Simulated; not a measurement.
# CaAlSiH: input, output and frames of a trajectory

Method: DFT PBE, scalar-relativistic, plane waves, PAW. Cutoff 420 eV, shifted (0.5, 0.5, 0.5 steps) 2×2×2 k-points, Fermi–Dirac smearing of 0.039 eV. The mesh is coarse. No spin polarisation.

16 atoms, starting at 1.01 times the perfect crystal's volume (space group P3m1, the cell as given, not relaxed at this level); constant energy, velocities drawn at 450 K, fixed cell; 106 steps of 0.5 fs. The run is short and not equilibrated.

The calculation finished and met its thresholds.

Time: 60 s on 4 threads of Intel(R) Xeon(R) 6975P-C (Granite Rapids), with other jobs on the host, peak memory 0.66 GiB.

Command:
```bash
dft run input.yaml --threads 4 --pin off --max-ram 5120MiB --backend cpu --events-out ev --progress --plain --runs-dir out
```

Input:
```yaml
crystal:
  lattice:
    - [4.1570453812, 0.0, -4.7138348389]
    - [4.1570453812, 0.0, 4.7138348389]
    - [1.0e-10, -7.2002138096, 0.0]
  atoms:
    - { symbol: Ca, position: [0.2500395, 0.2499605, 0.5] }
    - { symbol: Ca, position: [3.95e-05, 0.9999605, 1.0] }
    - { symbol: Ca, position: [0.7500395, 0.7499605, 0.5] }
    - { symbol: Ca, position: [0.5000395, 0.4999605, 1.0] }
    - { symbol: Al, position: [0.271444, 0.728556, 0.3333333333] }
    - { symbol: Al, position: [0.021444, 0.478556, 0.8333333333] }
    - { symbol: Al, position: [0.771444, 0.228556, 0.3333333333] }
    - { symbol: Al, position: [0.521444, 0.978556, 0.8333333333] }
    - { symbol: Si, position: [0.967054, 0.532946, 0.1666666667] }
    - { symbol: Si, position: [0.717054, 0.282946, 0.6666666667] }
    - { symbol: Si, position: [0.467054, 0.032946, 0.1666666667] }
    - { symbol: Si, position: [0.217054, 0.782946, 0.6666666667] }
    - { symbol: H, position: [0.4581125, 0.5418875, 0.3333333333] }
    - { symbol: H, position: [0.2081125, 0.2918875, 0.8333333333] }
    - { symbol: H, position: [0.9581125, 0.0418875, 0.3333333333] }
    - { symbol: H, position: [0.7081125, 0.7918875, 0.8333333333] }
basis:
  ecutwfc: 420
kpoints:
  mp_grid: { grid: [2, 2, 2], shift: [0.5, 0.5, 0.5] }
hamiltonian:
  xc: pbe
scf:
  occupations: { method: fermi_dirac, width: 0.0388 }
  lower_state_search: "off"
  convergence: { dr2_threshold: 1.0e-07 }
output:
  forces: true
  stress: true
md:
  timestep: 0.5
  n_steps: 106
  ensemble: nve
  temperature: 450.0
  initial_velocities: maxwell_boltzmann
  seed: 63842
```

Output (its end):
```
...
SCF converged after 5 iterations
Free energy (F): -12029.838512 eV
Harris-Foulkes:  -12029.838512 eV  (|F-HF|=1.26e-9)
Internal energy: -12029.838512 eV  (E = F + TS)
E sigma→0 (E₀):  -12029.838512 eV
Entropy (-TS):   -0.000000 eV (-0.000 meV/atom)
Fermi energy:    6.679755 eV
--- Per-component energies (eV) ---
  E_band       = -545.933315
  E_kinetic    = 1419.003551
  E_local      = -3351.963038  (includes V_loc(G=0)·N_el)
  E_nonlocal   = 406.242246
  E_hartree    = 1151.045612
  E_xc         = -965.715185
  E_vxc        = -1035.576177  (∫ρ·V_xc dr)
  E_paw        = -7356.720636  (= ΣΔE_a)
  E_vpaw       = -285.726356  (= ΣTr[D̂ρ^β])
  E_aug_tail   = -0.004856  (compensation charges beyond the density's cutoff)
  E_ewald      = -3331.726204
  E_smearing   = -0.000000  (= −TS)
  E_closure    = 0.000000  (closes the sum)
  Σ components = -12029.838512   (vs F -12029.838512, Δ=0.00e0)
--- Forces (eV/Å), atoms counted from 1 ---
  atom   1  Ca    -0.07555253    -0.39920337     0.14254661
  atom   2  Ca    -0.33511637    -0.20080877     0.18906538
  atom   3  Ca    -0.64682789     0.21371287    -0.22211208
  atom   4  Ca     0.08072348    -0.52051870     0.11079569
  atom   5  Al     0.31234900    -0.50729698     0.27334495
  atom   6  Al    -0.60035340    -0.36342141     0.41544494
  atom   7  Al     0.35322039     0.38947570    -0.04965414
  atom   8  Al    -0.70681523    -0.79168642    -0.24191046
  atom   9  Si     0.04376618     0.46025593     0.37363993
  atom  10  Si     0.62121772     0.13782196    -0.06773308
  atom  11  Si     0.16387058     0.92995112     0.16738036
  atom  12  Si     0.46460211     0.48997503    -0.07830176
  atom  13  H     -0.08203575    -0.11224431    -1.07868807
  atom  14  H      0.28917945     0.16737620     0.00279491
  atom  15  H      0.36657247     0.26752971    -0.00122678
  atom  16  H     -0.24881596    -0.16090503     0.06461804
  max |Σ_I F_I| component: 1.57e-5 eV/Å
--- Stress (GPa, compression-positive) ---
        1.242901       0.833654       0.334923
        0.833654      -0.924724      -0.011814
        0.334923      -0.011815       1.047959
  P = ⅓ Tr σ = 0.4554 GPa (4.554 kbar)
--- MD trajectory: 106 steps, t = 0.0 → 53.0 fs ---
  final state: T = 117.8 K   F+E_penalty+E_count = -12029.83851204 eV   E_kin = 0.228360 eV
  conserved energy: peak-to-peak 4.750e-4 eV (2.968e-5 eV/atom) over 53.0 fs
```

Frames along the run (Å, eV/Å; dE is the potential energy from the first frame):

```xyz
16
Lattice="4.157 0.000 -4.714 4.157 0.000 4.714 0.000 -7.200 0.000" Properties=species:S:1:pos:R:3:forces:R:3 pbc="T T T" time_fs=0.00 dE_eV=0.0000 T_K=450
Ca    2.079   -3.600    0.000    0.000    0.087   -0.053
Ca    4.157   -7.200    4.713    0.000    0.087   -0.053
Ca    6.236   -3.600    0.000    0.000    0.087   -0.053
Ca    4.157   -7.200    0.000    0.000    0.087   -0.053
Al    4.157   -2.400    2.155    0.000    0.078    0.010
Al    2.079   -6.000    2.155    0.000    0.078    0.010
Al    4.157   -2.400   -2.559    0.000    0.078    0.010
Al    6.236   -6.000    2.155    0.000    0.078    0.010
Si    6.236   -1.200   -2.046    0.000   -0.157    0.020
Si    4.157   -4.800   -2.046    0.000   -0.157    0.020
Si    2.079   -1.200   -2.046    0.000   -0.157    0.020
Si    4.157   -4.800    2.668    0.000   -0.157    0.020
H     4.157   -2.400    0.395    0.000   -0.008    0.023
H     2.079   -6.000    0.395    0.000   -0.008    0.023
H     4.157   -2.400   -4.319    0.000   -0.008    0.023
H     6.236   -6.000    0.395    0.000   -0.008    0.023
16
Lattice="4.157 0.000 -4.714 4.157 0.000 4.714 0.000 -7.200 0.000" Properties=species:S:1:pos:R:3:forces:R:3 pbc="T T T" time_fs=4.00 dE_eV=0.1166 T_K=390
Ca    2.081   -3.580   -0.001    0.025   -0.011   -0.081
Ca    4.167   -7.199    4.704   -0.063    0.035   -0.018
Ca    6.247   -3.609    0.008   -0.134    0.057   -0.036
Ca    4.162   -7.189   -0.001   -0.026    0.080   -0.045
Al    4.147   -2.392    2.174    0.029    0.048   -0.408
Al    2.060   -6.015    2.145    0.175    0.306   -0.206
Al    4.148   -2.408   -2.555   -0.095   -0.032    0.152
Al    6.239   -6.023    2.165    0.194    0.440    0.074
Si    6.197   -1.186   -2.069    0.306   -0.391   -0.008
Si    4.179   -4.803   -2.030   -0.215   -0.215    0.090
Si    2.084   -1.187   -2.057   -0.174   -0.434    0.080
Si    4.161   -4.816    2.671   -0.121   -0.073   -0.146
H     4.195   -2.386    0.275   -0.099   -0.026    0.550
H     2.027   -6.048    0.334    0.131    0.102    0.263
H     4.054   -2.511   -4.283    0.228    0.203   -0.157
H     6.330   -5.962    0.430   -0.159   -0.087   -0.103
16
Lattice="4.157 0.000 -4.714 4.157 0.000 4.714 0.000 -7.200 0.000" Properties=species:S:1:pos:R:3:forces:R:3 pbc="T T T" time_fs=8.00 dE_eV=0.2910 T_K=300
Ca    2.084   -3.560   -0.003    0.033   -0.090   -0.092
Ca    4.177   -7.198    4.694   -0.139   -0.001    0.002
Ca    6.257   -3.618    0.015   -0.298    0.002   -0.046
Ca    4.167   -7.178   -0.003   -0.053    0.059   -0.023
Al    4.136   -2.384    2.191    0.040   -0.006   -0.510
Al    2.042   -6.029    2.134    0.362    0.503   -0.274
Al    4.139   -2.416   -2.550   -0.166   -0.124    0.143
Al    6.243   -6.044    2.175    0.325    0.777    0.043
Si    6.160   -1.175   -2.092    0.563   -0.600    0.021
Si    4.199   -4.806   -2.013   -0.425   -0.212    0.139
Si    2.089   -1.177   -2.067   -0.289   -0.694    0.146
Si    4.164   -4.833    2.674   -0.199    0.009   -0.248
H     4.218   -2.376    0.234   -0.161   -0.036    0.670
H     1.995   -6.081    0.312    0.225    0.182    0.317
H     3.985   -2.592   -4.268    0.439    0.360   -0.163
H     6.401   -5.938    0.450   -0.256   -0.131   -0.124
16
Lattice="4.157 0.000 -4.714 4.157 0.000 4.714 0.000 -7.200 0.000" Properties=species:S:1:pos:R:3:forces:R:3 pbc="T T T" time_fs=12.00 dE_eV=0.3496 T_K=270
Ca    2.087   -3.540   -0.004    0.016   -0.144   -0.075
Ca    4.186   -7.198    4.684   -0.190   -0.029    0.011
Ca    6.266   -3.626    0.023   -0.365   -0.013   -0.058
Ca    4.172   -7.167   -0.004   -0.055    0.030    0.019
Al    4.126   -2.376    2.205    0.021   -0.084   -0.497
Al    2.027   -6.040    2.122    0.569    0.650   -0.183
Al    4.129   -2.425   -2.544   -0.181   -0.177    0.021
Al    6.250   -6.060    2.186    0.392    1.052   -0.069
Si    6.126   -1.167   -2.115    0.755   -0.754    0.131
Si    4.218   -4.811   -1.995   -0.634   -0.141    0.148
Si    2.093   -1.171   -2.076   -0.331   -0.893    0.220
Si    4.166   -4.849    2.676   -0.228    0.087   -0.269
H     4.217   -2.371    0.294   -0.159   -0.039    0.571
H     1.996   -6.086    0.335    0.214    0.198    0.172
H     3.981   -2.619   -4.277    0.465    0.399   -0.086
H     6.434   -5.933    0.452   -0.288   -0.142   -0.054
16
Lattice="4.157 0.000 -4.714 4.157 0.000 4.714 0.000 -7.200 0.000" Properties=species:S:1:pos:R:3:forces:R:3 pbc="T T T" time_fs=16.50 dE_eV=0.3239 T_K=283
Ca    2.090   -3.518   -0.006   -0.018   -0.186   -0.028
Ca    4.195   -7.197    4.673   -0.216   -0.056    0.014
Ca    6.275   -3.636    0.032   -0.260    0.046   -0.064
Ca    4.177   -7.154   -0.005   -0.032   -0.011    0.085
Al    4.115   -2.367    2.218   -0.035   -0.188   -0.133
Al    2.013   -6.047    2.107    0.790    0.728    0.115
Al    4.117   -2.436   -2.538   -0.114   -0.172   -0.143
Al    6.260   -6.071    2.197    0.382    1.225   -0.185
Si    6.093   -1.163   -2.140    0.897   -0.817    0.325
Si    4.234   -4.817   -1.974   -0.838   -0.010    0.095
Si    2.095   -1.170   -2.085   -0.313   -1.000    0.295
Si    4.167   -4.867    2.676   -0.214    0.172   -0.203
H     4.189   -2.373    0.457   -0.081   -0.034    0.010
H     2.034   -6.057    0.388    0.091    0.149   -0.196
H     4.056   -2.579   -4.303    0.194    0.265   -0.016
H     6.420   -5.952    0.446   -0.233   -0.110    0.029
16
Lattice="4.157 0.000 -4.714 4.157 0.000 4.714 0.000 -7.200 0.000" Properties=species:S:1:pos:R:3:forces:R:3 pbc="T T T" time_fs=20.50 dE_eV=0.4128 T_K=237
Ca    2.093   -3.500   -0.009   -0.032   -0.219    0.022
Ca    4.203   -7.196    4.663   -0.239   -0.077    0.013
Ca    6.282   -3.645    0.039   -0.151    0.103   -0.086
Ca    4.181   -7.142   -0.006   -0.012   -0.065    0.144
Al    4.105   -2.361    2.228   -0.088   -0.269    0.676
Al    2.006   -6.050    2.094    0.921    0.716    0.310
Al    4.105   -2.446   -2.533   -0.016   -0.121   -0.271
Al    6.271   -6.073    2.207    0.306    1.218   -0.220
Si    6.069   -1.164   -2.160    0.988   -0.756    0.485
Si    4.243   -4.822   -1.955   -0.938    0.107   -0.019
Si    2.094   -1.174   -2.091   -0.287   -0.977    0.319
Si    4.167   -4.882    2.675   -0.190    0.258   -0.111
H     4.150   -2.380    0.600    0.011   -0.030   -0.976
H     2.083   -6.007    0.407   -0.034    0.086   -0.397
H     4.156   -2.500   -4.329   -0.129    0.071    0.055
H     6.369   -5.987    0.444   -0.110   -0.044    0.057
16
Lattice="4.157 0.000 -4.714 4.157 0.000 4.714 0.000 -7.200 0.000" Properties=species:S:1:pos:R:3:forces:R:3 pbc="T T T" time_fs=24.50 dE_eV=0.4608 T_K=212
Ca    2.096   -3.482   -0.010   -0.034   -0.248    0.065
Ca    4.210   -7.196    4.654   -0.264   -0.071    0.020
Ca    6.288   -3.653    0.046   -0.139    0.141   -0.114
Ca    4.185   -7.131   -0.006   -0.016   -0.150    0.188
Al    4.094   -2.356    2.242   -0.083   -0.338    0.589
Al    2.004   -6.048    2.083    0.975    0.666    0.167
Al    4.093   -2.458   -2.530    0.076   -0.048   -0.339
Al    6.283   -6.069    2.215    0.193    1.059   -0.197
Si    6.050   -1.169   -2.178    1.082   -0.610    0.554
Si    4.248   -4.827   -1.936   -0.931    0.173   -0.181
Si    2.092   -1.184   -2.095   -0.308   -0.847    0.278
Si    4.165   -4.895    2.673   -0.177    0.369   -0.054
H     4.113   -2.391    0.609    0.075   -0.010   -0.937
H     2.128   -5.944    0.370   -0.145   -0.005   -0.190
H     4.237   -2.411   -4.346   -0.356   -0.126    0.107
H     6.303   -6.029    0.450    0.052    0.043    0.043
16
Lattice="4.157 0.000 -4.714 4.157 0.000 4.714 0.000 -7.200 0.000" Properties=species:S:1:pos:R:3:forces:R:3 pbc="T T T" time_fs=28.50 dE_eV=0.4691 T_K=208
Ca    2.099   -3.465   -0.012   -0.063   -0.265    0.094
Ca    4.215   -7.196    4.644   -0.281   -0.037    0.044
Ca    6.294   -3.660    0.052   -0.207    0.177   -0.133
Ca    4.189   -7.120   -0.006   -0.047   -0.264    0.209
Al    4.083   -2.353    2.259   -0.052   -0.411   -0.294
Al    2.007   -6.043    2.072    0.929    0.603   -0.062
Al    4.081   -2.470   -2.528    0.144    0.025   -0.317
Al    6.297   -6.058    2.221    0.065    0.788   -0.144
Si    6.037   -1.177   -2.193    1.163   -0.427    0.526
Si    4.247   -4.832   -1.918   -0.823    0.180   -0.341
Si    2.089   -1.199   -2.098   -0.382   -0.618    0.202
Si    4.163   -4.907    2.671   -0.166    0.495   -0.050
H     4.087   -2.404    0.486    0.153    0.052    0.025
H     2.151   -5.882    0.306   -0.213   -0.125    0.136
H     4.265   -2.341   -4.349   -0.426   -0.298    0.098
H     6.244   -6.064    0.463    0.205    0.127    0.009
16
Lattice="4.157 0.000 -4.714 4.157 0.000 4.714 0.000 -7.200 0.000" Properties=species:S:1:pos:R:3:forces:R:3 pbc="T T T" time_fs=32.50 dE_eV=0.5344 T_K=175
Ca    2.101   -3.450   -0.014   -0.104   -0.268    0.113
Ca    4.220   -7.196    4.635   -0.288   -0.017    0.080
Ca    6.299   -3.667    0.058   -0.290    0.216   -0.142
Ca    4.193   -7.110   -0.005   -0.071   -0.371    0.209
Al    4.071   -2.352    2.275    0.006   -0.460   -0.691
Al    2.016   -6.034    2.062    0.767    0.502   -0.140
Al    4.071   -2.481   -2.528    0.190    0.082   -0.223
Al    6.311   -6.043    2.227   -0.072    0.459   -0.094
Si    6.030   -1.188   -2.204    1.173   -0.243    0.448
Si    4.242   -4.835   -1.902   -0.642    0.156   -0.440
Si    2.083   -1.216   -2.100   -0.460   -0.316    0.150
Si    4.160   -4.916    2.669   -0.126    0.605   -0.069
H     4.084   -2.409    0.360    0.187    0.090    0.496
H     2.142   -5.839    0.261   -0.204   -0.217    0.301
H     4.230   -2.315   -4.337   -0.356   -0.388    0.032
H     6.215   -6.080    0.476    0.288    0.171   -0.028
16
Lattice="4.157 0.000 -4.714 4.157 0.000 4.714 0.000 -7.200 0.000" Properties=species:S:1:pos:R:3:forces:R:3 pbc="T T T" time_fs=36.50 dE_eV=0.5238 T_K=180
Ca    2.103   -3.435   -0.015   -0.110   -0.271    0.125
Ca    4.223   -7.196    4.625   -0.292   -0.041    0.124
Ca    6.302   -3.673    0.063   -0.366    0.239   -0.146
Ca    4.197   -7.102   -0.003   -0.053   -0.442    0.202
Al    4.060   -2.354    2.287    0.091   -0.491   -0.805
Al    2.029   -6.022    2.051    0.509    0.350   -0.050
Al    4.061   -2.492   -2.530    0.224    0.116   -0.113
Al    6.325   -6.025    2.233   -0.211    0.126   -0.075
Si    6.030   -1.200   -2.214    1.072   -0.077    0.363
Si    4.234   -4.837   -1.889   -0.414    0.136   -0.445
Si    2.075   -1.236   -2.101   -0.492    0.021    0.150
Si    4.156   -4.921    2.666   -0.036    0.672   -0.084
H     4.109   -2.401    0.305    0.122    0.070    0.598
H     2.102   -5.828    0.259   -0.131   -0.225    0.268
H     4.142   -2.347   -4.320   -0.175   -0.335   -0.056
H     6.229   -6.070    0.486    0.261    0.152   -0.057
16
Lattice="4.157 0.000 -4.714 4.157 0.000 4.714 0.000 -7.200 0.000" Properties=species:S:1:pos:R:3:forces:R:3 pbc="T T T" time_fs=41.00 dE_eV=0.4580 T_K=214
Ca    2.105   -3.420   -0.015   -0.086   -0.295    0.131
Ca    4.226   -7.196    4.616   -0.306   -0.094    0.167
Ca    6.305   -3.679    0.069   -0.494    0.206   -0.158
Ca    4.201   -7.095    0.000    0.010   -0.481    0.190
Al    4.048   -2.360    2.295    0.197   -0.524   -0.848
Al    2.047   -6.006    2.038    0.164    0.130    0.251
Al    4.052   -2.504   -2.532    0.250    0.144   -0.067
Al    6.339   -6.005    2.238   -0.370   -0.210   -0.119
Si    6.037   -1.214   -2.222    0.825    0.082    0.296
Si    4.222   -4.838   -1.876   -0.129    0.136   -0.347
Si    2.062   -1.258   -2.101   -0.424    0.392    0.198
Si    4.151   -4.923    2.662    0.118    0.687   -0.090
H     4.157   -2.380    0.350   -0.025    0.000    0.515
H     2.036   -5.855    0.302   -0.006   -0.124    0.000
H     4.014   -2.440   -4.311    0.151   -0.111   -0.076
H     6.291   -6.033    0.487    0.123    0.062   -0.043
16
Lattice="4.157 0.000 -4.714 4.157 0.000 4.714 0.000 -7.200 0.000" Properties=species:S:1:pos:R:3:forces:R:3 pbc="T T T" time_fs=45.00 dE_eV=0.4770 T_K=204
Ca    2.106   -3.407   -0.015   -0.076   -0.329    0.131
Ca    4.227   -7.197    4.608   -0.323   -0.137    0.186
Ca    6.305   -3.683    0.073   -0.683    0.115   -0.192
Ca    4.205   -7.091    0.004    0.063   -0.495    0.170
Al    4.038   -2.368    2.296    0.277   -0.548   -0.704
Al    2.064   -5.992    2.028   -0.125   -0.069    0.579
Al    4.045   -2.514   -2.535    0.260    0.187   -0.116
Al    6.349   -5.988    2.243   -0.508   -0.457   -0.199
Si    6.048   -1.226   -2.227    0.530    0.209    0.287
Si    4.210   -4.839   -1.867    0.139    0.154   -0.221
Si    2.049   -1.275   -2.100   -0.257    0.671    0.244
Si    4.148   -4.920    2.658    0.268    0.651   -0.091
H     4.196   -2.362    0.471   -0.134   -0.070    0.182
H     1.974   -5.900    0.341    0.103    0.001   -0.296
H     3.924   -2.542   -4.314    0.500    0.162    0.023
H     6.367   -5.990    0.481   -0.033   -0.043    0.015
16
Lattice="4.157 0.000 -4.714 4.157 0.000 4.714 0.000 -7.200 0.000" Properties=species:S:1:pos:R:3:forces:R:3 pbc="T T T" time_fs=49.00 dE_eV=0.5845 T_K=149
Ca    2.107   -3.396   -0.014   -0.086   -0.363    0.134
Ca    4.226   -7.198    4.601   -0.338   -0.178    0.187
Ca    6.303   -3.687    0.076   -0.785    0.090   -0.224
Ca    4.209   -7.088    0.008    0.085   -0.503    0.142
Al    4.030   -2.379    2.294    0.294   -0.553   -0.129
Al    2.081   -5.978    2.021   -0.382   -0.232    0.630
Al    4.040   -2.522   -2.538    0.288    0.269   -0.137
Al    6.357   -5.973    2.246   -0.629   -0.653   -0.256
Si    6.062   -1.237   -2.231    0.243    0.337    0.326
Si    4.199   -4.839   -1.859    0.401    0.164   -0.114
Si    2.034   -1.289   -2.098   -0.034    0.858    0.247
Si    4.146   -4.914    2.654    0.390    0.579   -0.088
H     4.217   -2.354    0.615   -0.134   -0.112   -0.588
H     1.929   -5.944    0.339    0.208    0.102   -0.285
H     3.908   -2.621   -4.313    0.645    0.324    0.085
H     6.437   -5.953    0.478   -0.167   -0.129    0.071
16
Lattice="4.157 0.000 -4.714 4.157 0.000 4.714 0.000 -7.200 0.000" Properties=species:S:1:pos:R:3:forces:R:3 pbc="T T T" time_fs=53.00 dE_eV=0.6446 T_K=118
Ca    2.108   -3.387   -0.013   -0.076   -0.399    0.143
Ca    4.225   -7.200    4.594   -0.335   -0.201    0.189
Ca    6.297   -3.690    0.078   -0.647    0.214   -0.222
Ca    4.213   -7.087    0.013    0.081   -0.521    0.111
Al    4.024   -2.393    2.292    0.312   -0.507    0.273
Al    2.095   -5.965    2.018   -0.600   -0.363    0.415
Al    4.036   -2.529   -2.542    0.353    0.389   -0.050
Al    6.360   -5.962    2.247   -0.707   -0.792   -0.242
Si    6.077   -1.246   -2.233    0.044    0.460    0.374
Si    4.190   -4.838   -1.852    0.621    0.138   -0.068
Si    2.019   -1.297   -2.094    0.164    0.930    0.167
Si    4.146   -4.905    2.649    0.465    0.490   -0.078
H     4.218   -2.362    0.671   -0.082   -0.112   -1.079
H     1.915   -5.974    0.297    0.289    0.167    0.003
H     3.985   -2.653   -4.302    0.367    0.268   -0.001
H     6.483   -5.935    0.484   -0.249   -0.161    0.065
```